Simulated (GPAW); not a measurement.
# HfB (Fm-3m) in GPAW: notebook

One crystal, HfB, is run at these levels: LDA+U; tasks: eps q, energy-loss spectrum.

Program: GPAW 26.7.0. These are calculated values, not measurements. Logs are shortened: lines on timing, memory, paths and dates and some standing lists are left out, and cuts for length are marked. The log counts tension as positive stress, the text compression.

## (1) The crystal as given

It takes space group Fm-3m (No. 225, cubic). The conventional cell has a = 4.620 Å, b = 4.620 Å, c = 4.620 Å, α = 90.00°, β = 90.00°, γ = 90.00°. Hf (site symmetry m-3m) has 6 B at 2.31 Å as nearest neighbours. B (site symmetry m-3m) has 6 Hf at 2.31 Å as nearest neighbours.

## (2) Eps q, LDA+U

Contents of run.py:

```python
import numpy as np
from ase.dft.bandgap import bandgap
from ase.io import read, write
from gpaw import GPAW, PW
from gpaw.response.df import DielectricFunction

atoms = read('HfB.xyz')

calc = GPAW(mode=PW(550),
            xc='LDA',
            kpts={'size': (8, 8, 8), 'gamma': True},
            occupations={'name': 'fermi-dirac', 'width': 0.05},
            setups={'Hf': ':d,4.5'},
            nbands=17,
            convergence={'density': 1e-06},
            maxiter=150,
            txt='gpaw.txt')
atoms.calc = calc
energy = atoms.get_potential_energy()
calc.write('gs.gpw')
write('result.traj', atoms)
print(f'Energy: {energy:.6f} eV')
print('Fermi level:', round(calc.get_fermi_level(), 4), 'eV')
print(f'Gap: {bandgap(calc)[0]:.4f} eV, direct: {bandgap(calc, direct=True)[0]:.4f} eV')

dense = calc.fixed_density(kpts={'size': (14, 14, 14), 'gamma': True},
                           nbands=34, convergence={'bands': 28, 'eigenstates': 1e-7},
                           update_fermi_level=True, txt='dense.txt')
dense.write('dense.gpw', mode='all')

df = DielectricFunction('dense.gpw', frequencies=np.array([0.0]), hilbert=False, eta=0.001,
                        ecut=50, nbands=28, txt='df.txt')
for q_c in [[0.0714285714, 0.0714285714, 0.0], [0.1428571429, 0.1428571429, 0.0], [0.2142857143, 0.2142857143, 0.0], [0.2857142857, 0.2857142857, 0.0], [0.5, 0.5, 0.0], [0.7142857143, 0.7142857143, 0.0], [0.9285714286, 0.9285714286, 0.0], [0.0714285714, 0.0714285714, 0.0714285714], [0.1428571429, 0.1428571429, 0.1428571429], [0.2142857143, 0.2142857143, 0.2142857143], [0.2857142857, 0.2857142857, 0.2857142857], [0.5, 0.5, 0.5], [0.7142857143, 0.7142857143, 0.7142857143], [0.9285714286, 0.9285714286, 0.9285714286]]:
    e0, e = df.get_dielectric_function(xc='RPA', q_c=q_c, filename=None)
    q = np.linalg.norm(2 * np.pi * np.array(q_c) @ atoms.cell.reciprocal())
    print(q_c, f'|q| = {q:.4f} 1/A: eps {e0[0].real:.4f} without, {e[0].real:.4f} with local fields')
```

Contents of HfB.xyz:

```xyz
2
Lattice="0.0000000000 2.3100000000 2.3100000000 2.3100000000 0.0000000000 2.3100000000 2.3100000000 2.3100000000 0.0000000000" Properties=species:S:1:pos:R:3 pbc="T T T"
Hf     2.3100000000      2.3100000000      2.3100000000
B      0.0000000000      0.0000000000      0.0000000000
```

Potentials or basis: the program's PAW data sets (release 1.2.1) made for this functional, pw.

Run with:

```
> OMP_NUM_THREADS=1 python run.py
```

gpaw.txt:

```text
__  _  _
 | _ |_)|_||  |
 |__||  | ||/\| - 26.7.0

Input parameters:
  mode=PW(ecut=550.0),
  convergence={'density': 1e-06},
  kpts=MonkhorstPack(size=(8, 8, 8), gamma=True),
  maxiter=150,
  nbands=17,
  occupations=Occupations(name='fermi-dirac', width=0.05),
  setups={'Hf': ':d,4.5'},
  xc=XC(name='LDA')

Diagonalizing LCAO Hamiltonian
Converting LCAO to pw mode

               Hf

       B

Atoms  # Å, Bohr magnetons
|   | symbol |        x |        y |        z |    initial magnetic moments |
|---|--------|----------|----------|----------|-----------------------------|
| 0 |     Hf | 2.310000 | 2.310000 | 2.310000 | ( 0.0000,  0.0000,  0.0000) |
| 1 |      B | 0.000000 | 0.000000 | 0.000000 | ( 0.0000,  0.0000,  0.0000) |

Unit cell  # Å
| periodic |        x |        y |        z |  lengths |    angles |
|----------|----------|----------|----------|----------|-----------|
|      yes | 0.000000 | 2.310000 | 2.310000 | 3.266833 | 60.000000 |
|      yes | 2.310000 | 0.000000 | 2.310000 | 3.266833 | 60.000000 |
|      yes | 2.310000 | 2.310000 | 0.000000 | 3.266833 | 60.000000 |

Number of symmetries: 48
Symmetry operations  # r_c * U_cc + t_c -> r_c
|    | kind |            matrix            |
|----|------|------------------------------|
|  0 |  σ   |  1, 0, 0,  1, 0,-1,  1,-1, 0 |
|  1 |  C2  |  1, 0, 0,  1,-1, 0,  1, 0,-1 |
|  2 |  E   |  1, 0, 0,  0, 1, 0,  0, 0, 1 |
|  3 |  σ   |  1, 0, 0,  0, 0, 1,  0, 1, 0 |
|  4 |  C4  |  1, 0,-1,  1, 0, 0,  1,-1, 0 |
|  5 |  S6  |  1, 0,-1,  1,-1, 0,  1, 0, 0 |
|  6 |  σ   |  1, 0,-1,  0, 1,-1,  0, 0,-1 |
|  7 |  C3  |  1, 0,-1,  0, 0,-1,  0, 1,-1 |
|  8 |  S6  |  1,-1, 0,  1, 0, 0,  1, 0,-1 |
|  9 |  C4  |  1,-1, 0,  1, 0,-1,  1, 0, 0 |
| 10 |  C3  |  1,-1, 0,  0,-1, 1,  0,-1, 0 |
| 11 |  σ   |  1,-1, 0,  0,-1, 0,  0,-1, 1 |
| 12 |  σ   |  0, 1, 0,  1, 0, 0,  0, 0, 1 |
| 13 |  C4  |  0, 1, 0,  0, 1,-1, -1, 1, 0 |
| 14 |  C3  |  0, 1, 0,  0, 0, 1,  1, 0, 0 |
| 15 |  S6  |  0, 1, 0, -1, 1, 0,  0, 1,-1 |
| 16 |  C2  |  0, 1,-1,  1, 0,-1,  0, 0,-1 |
| 17 |  σ   |  0, 1,-1,  0, 1, 0, -1, 1, 0 |
| 18 |  S4  |  0, 1,-1,  0, 0,-1,  1, 0,-1 |
| 19 |  C4  |  0, 1,-1, -1, 1, 0,  0, 1, 0 |
| 20 |  C3  |  0, 0, 1,  1, 0, 0,  0, 1, 0 |
| 21 |  σ   |  0, 0, 1,  0, 1, 0,  1, 0, 0 |
| 22 |  S6  |  0, 0, 1,  0,-1, 1, -1, 0, 1 |
| 23 |  C4  |  0, 0, 1, -1, 0, 1,  0,-1, 1 |
| 24 |  S4  |  0, 0,-1,  1, 0,-1,  0, 1,-1 |
| 25 |  C3  |  0, 0,-1,  0, 1,-1,  1, 0,-1 |
| 26 |  C2  |  0, 0,-1,  0,-1, 0, -1, 0, 0 |
| 27 |  S6  |  0, 0,-1, -1, 0, 0,  0,-1, 0 |
| 28 |  S4  |  0,-1, 1,  1,-1, 0,  0,-1, 0 |
| 29 |  C4  |  0,-1, 1,  0, 0, 1, -1, 0, 1 |
| 30 |  C2  |  0,-1, 1,  0,-1, 0,  1,-1, 0 |
| 31 |  σ   |  0,-1, 1, -1, 0, 1,  0, 0, 1 |
| 32 |  C3  |  0,-1, 0,  1,-1, 0,  0,-1, 1 |
| 33 |  S6  |  0,-1, 0,  0, 0,-1, -1, 0, 0 |
| 34 |  S4  |  0,-1, 0,  0,-1, 1,  1,-1, 0 |
| 35 |  C2  |  0,-1, 0, -1, 0, 0,  0, 0,-1 |
| 36 |  C2  | -1, 1, 0,  0, 1, 0,  0, 1,-1 |
| 37 |  S6  | -1, 1, 0,  0, 1,-1,  0, 1, 0 |
| 38 |  S4  | -1, 1, 0, -1, 0, 1, -1, 0, 0 |
| 39 |  C3  | -1, 1, 0, -1, 0, 0, -1, 0, 1 |
| 40 |  S6  | -1, 0, 1,  0, 0, 1,  0,-1, 1 |
| 41 |  C2  | -1, 0, 1,  0,-1, 1,  0, 0, 1 |
| 42 |  C3  | -1, 0, 1, -1, 1, 0, -1, 0, 0 |
| 43 |  S4  | -1, 0, 1, -1, 0, 0, -1, 1, 0 |
| 44 |  C2  | -1, 0, 0,  0, 0,-1,  0,-1, 0 |
| 45 |  i   | -1, 0, 0,  0,-1, 0,  0, 0,-1 |
| 46 |  σ   | -1, 0, 0, -1, 1, 0, -1, 0, 1 |
| 47 |  C2  | -1, 0, 0, -1, 0, 1, -1, 1, 0 |

BZ-sampling:
  Number of BZ points: 512
  Number of IBZ points: 29

  Monkhorst-Pack size: [8, 8, 8]
  Monkhorst-Pack shift: [0.0625, 0.0625, 0.0625]

K-points  # in reciprocal-cell coordinates
|     |                                coordinates |     weight |
|-----|--------------------------------------------|------------|
|   0 | (  0.00000000,   0.00000000,   0.00000000) | 0.00195312 |
|   1 | (  0.12500000,   0.12500000,   0.00000000) | 0.01171875 |
|   2 | (  0.12500000,   0.12500000,   0.12500000) | 0.01562500 |
|   3 | (  0.25000000,   0.12500000,   0.12500000) | 0.02343750 |
|   4 | (  0.25000000,   0.25000000,   0.00000000) | 0.01171875 |
|   5 | (  0.25000000,   0.25000000,   0.12500000) | 0.04687500 |
|   6 | (  0.25000000,   0.25000000,   0.25000000) | 0.01562500 |
|   7 | (  0.37500000,   0.25000000,  -0.37500000) | 0.04687500 |
|   8 | (  0.37500000,   0.25000000,   0.12500000) | 0.04687500 |
|   9 | (  0.37500000,   0.25000000,   0.25000000) | 0.04687500 |
| ... |                                            |            |
|  28 | (  0.50000000,   0.50000000,   0.50000000) | 0.00781250 |

Plane wave coefficients: 740
Cutoff: 550.0 eV

Spin-components: 1 (collinear spins)
Bands:           17
Projectors:      11
Spin-degeneracy: 2
Datatype:        complex128

Parallelization:
  kpt:    1
  domain: 1
  band:   1

Density:
  Valence electrons: 15.0
  Components: 1
  Grid points: [18 18 18]
  Charge: 0.0  # |e|

Potential:
  Grid points: [18 18 18]

species:
  Hf:
    name:    Hafnium
    Z:       72.0
    valence: 12
    core:    60
    charge:  0.0  # [|e|]
    Hubbard: {U: 4.5,  # eV
              l: 2,
              scale: True}
    compensation charges:
      type: gauss
      rc: 0.41  # [Å]
      lmax: 2
    cutoffs:
      filter: 2.36  # [Å]
      core: 4.02  # [Å]
    projectors
    | kind |    occ | energy [eV] | rcut [Å] |
    |------|--------|-------------|----------|
    |   5s |  2.000 |     -66.988 |    1.397 |
    |   6s |  2.000 |      -5.250 |    1.397 |
    |   5p |  6.000 |     -35.740 |    1.307 |
    |   6p |  0.000 |      -1.470 |    1.307 |
    |   5d |  2.000 |      -2.880 |    1.334 |
    |    d |        |      24.331 |    1.334 |

    Using partial waves for Hf as LCAO basis

  B:
    name:    Boron
    Z:       5.0
    valence: 3
    core:    2
    charge:  0.0  # [|e|]
    compensation charges:
      type: gauss
      rc: 0.20  # [Å]
      lmax: 2
    cutoffs:
      filter: 1.14  # [Å]
      core: 1.42  # [Å]
    projectors
    | kind |    occ | energy [eV] | rcut [Å] |
    |------|--------|-------------|----------|
    |   2s |  2.000 |      -9.383 |    0.635 |
    |   2p |  1.000 |      -3.714 |    0.635 |
    |    s |        |      17.828 |    0.635 |
    |    p |        |      23.498 |    0.635 |
    |    d |        |       0.000 |    0.635 |

    Using partial waves for B as LCAO basis

Reference energy: -410303.942772  # eV

eigensolver:
  PPCG
  Converge bands: occupied
  niter=2

density mixing:
  MSR1-Mixer
  Pratt-step length: 0.05
  Maximum mixing coefficient: 0.75
  Old densities: 10
  SVD Regularization: 0.005
  Good broyden scale: 1.0
  Trust region scale: 1.0
  Backstep threshold: 4.0
  History deletion threshold: 6.0
  Fourier metric: weight=20.0, sigma=0.015

occupation numbers:
  Fermi-Dirac:
    width: 0.0500  # eV

poisson solver:
  ecut: 4400.0  # eV

xc functional:
  name: None

convergence criteria:
- Maximum integral of absolute [dens]ity change: 1e-06 electrons / valence electron
- Maximum [total energy] change in last 3 cyles: 0.0005 eV / valence electron
- Maximum integral of absolute [eigenst]ate change: 4e-08 eV^2 / valence electron
maximum number of iterations: 150

SCF iterations
|iter     | |      energy | eigst |  dens |
|---------|-|-------------|-------|-------|
|iter:   1| |  -13.856998 | -0.27 |       |
|iter:   2| |  -13.502286 | -2.52 | -0.86 |
|iter:   3| |  -12.348117 | -1.45 | -0.91 |
|iter:   4| |  -12.408656 | -3.31 | -1.72 |
|iter:   5| |  -12.444295 | -3.10 | -2.00 |
|iter:   6| |  -12.445791 | -4.36 | -2.69 |
|iter:   7| |  -12.446136c| -5.26 | -3.19 |
|iter:   8| |  -12.446144c| -6.59 | -4.01 |
|iter:   9| |  -12.446144c| -7.50c| -4.78 |
|iter:  10| |  -12.446144c| -8.13c| -5.35 |
|iter:  11| |  -12.446144c| -9.06c| -6.33c|

Converged in 11 steps
Energy contributions relative to reference atoms: (reference = -410303.942772)

Energy contributions:
  Kinetic:          35.085221
  Coulomb:         -30.962375
  Zero:             -0.430382
  External:          0.000000
  Xc:              -16.133164
  Entropy:          -0.010888
  Spinorbit:         0.000000
  ----------------------------
  Free energy:     -12.451588
  Extrapolated:    -12.446144

dipole moment: (-7.116387, -7.116387, -7.116387)  # |e|*Ang

Fermi level: 10.729
Eigenvalues  # (at kpt = [0.000, 0.000, 0.000])
| band index |      eig [eV] | occ [0-2] |
|------------|---------------|-----------|
|          0 |       -49.976 |     2.000 |
|          1 |       -18.657 |     2.000 |
|          2 |       -18.657 |     2.000 |
|          3 |       -18.657 |     2.000 |
|          4 |         0.817 |     2.000 |
|          5 |        13.732 |     0.000 |
|          6 |        13.732 |     0.000 |
|          7 |        13.732 |     0.000 |
|          8 |        14.463 |     0.000 |
|          9 |        14.463 |     0.000 |
|         10 |        14.463 |     0.000 |
|         11 |        14.865 |     0.000 |
|         12 |        14.865 |     0.000 |
|        ... |               |           |
|         16 |        37.310 |     0.000 |

No gap
No difference between direct/indirect transitions
# Writing to gs.gpw (mode='')
```

stdout:

```text
Energy: -12.446144 eV
Fermi level: 10.7293 eV
Gap: 0.0000 eV, direct: 0.0000 eV
[0.0714285714, 0.0714285714, 0.0] |q| = 0.1943 1/A: eps 189.7965 without, 164.9806 with local fields
[0.1428571429, 0.1428571429, 0.0] |q| = 0.3886 1/A: eps 45.2382 without, 39.9582 with local fields
[0.2142857143, 0.2142857143, 0.0] |q| = 0.5829 1/A: eps 22.2969 without, 19.3231 with local fields
[0.2857142857, 0.2857142857, 0.0] |q| = 0.7771 1/A: eps 12.2015 without, 10.7922 with local fields
[0.5, 0.5, 0.0] |q| = 1.3600 1/A: eps 4.5188 without, 4.0502 with local fields
[0.7142857143, 0.7142857143, 0.0] |q| = 1.9429 1/A: eps 2.5030 without, 2.3234 with local fields
[0.9285714286, 0.9285714286, 0.0] |q| = 2.5257 1/A: eps 1.7247 without, 1.6443 with local fields
[0.0714285714, 0.0714285714, 0.0714285714] |q| = 0.1683 1/A: eps 253.5718 without, 222.9363 with local fields
[0.1428571429, 0.1428571429, 0.1428571429] |q| = 0.3365 1/A: eps 62.2132 without, 54.2074 with local fields
[0.2142857143, 0.2142857143, 0.2142857143] |q| = 0.5048 1/A: eps 27.3301 without, 24.1271 with local fields
[0.2857142857, 0.2857142857, 0.2857142857] |q| = 0.6730 1/A: eps 15.6435 without, 13.8502 with local fields
[0.5, 0.5, 0.5] |q| = 1.1778 1/A: eps 6.6023 without, 5.5761 with local fields
[0.7142857143, 0.7142857143, 0.7142857143] |q| = 1.6826 1/A: eps 3.0725 without, 2.8451 with local fields
[0.9285714286, 0.9285714286, 0.9285714286] |q| = 2.1873 1/A: eps 2.0364 without, 1.9611 with local fields
```

df.txt:

```text
FrequencyGridDescriptor(from 0.000 to 0.000 eV, 1 points)
FrequencyGridDescriptor(from 0.000 to 0.000 eV, 1 points)

Calculating chi0 body with:
    Ground state adapter containing:
    Number of spins: 1
    Number of kpoints: 2744
    Number of irreducible kpoints: 104
    Number of completely occupied states: 5
    Number of partially occupied states: 8

    Linear response parametrization:
    q_c: [0.0714285714, 0.0714285714, 0.0]
    Number of frequency points: 1
    Planewave cutoff: 50.0
    Number of bands: 28
    Number of planewaves: 15
    Broadening (eta): 0.001

Integrating chi0 body.
[... 18 lines left out ...]
    Linear response parametrization:
    q_c: [0.1428571429, 0.1428571429, 0.0]
    Number of frequency points: 1
    Planewave cutoff: 50.0
    Number of bands: 28
    Number of planewaves: 19
    Broadening (eta): 0.001

Integrating chi0 body.

Symmetries of q_c:
    Direct symmetries (Uq -> q): 8
    Indirect symmetries (TUq -> q): 0
In total 8 allowed symmetries.

Integral kind: response function

Finished calculating chi0

[... 11 further blocks of this kind ...]
Calculating chi0 body with:
    Ground state adapter containing:
    Number of spins: 1
    Number of kpoints: 2744
    Number of irreducible kpoints: 104
    Number of completely occupied states: 5
    Number of partially occupied states: 8

    Linear response parametrization:
    q_c: [0.9285714286, 0.9285714286, 0.9285714286]
    Number of frequency points: 1
    Planewave cutoff: 50.0
    Number of bands: 28
    Number of planewaves: 15
    Broadening (eta): 0.001

Integrating chi0 body.

Symmetries of q_c:
    Direct symmetries (Uq -> q): 6
    Indirect symmetries (TUq -> q): 0
In total 6 allowed symmetries.

Integral kind: response function

Finished calculating chi0
```

Wall time 3.1 min (1 thread of Arm Neoverse V2, shared host); peak memory 0.31 GiB.

What came out:

```yaml
Free_energy: -12.4516 eV
Band_gap_on_the_k_mesh: none (metal or under the smearing width)
```

Caveat: response on these states lacks terms of the Hamiltonian; U without spin polarisation on a metal has little footing; the U is typed as a test and isn't derived for this compound. Spin-orbit coupling is left out, which matters for the levels of Hf.

[end of part 1 of 2]
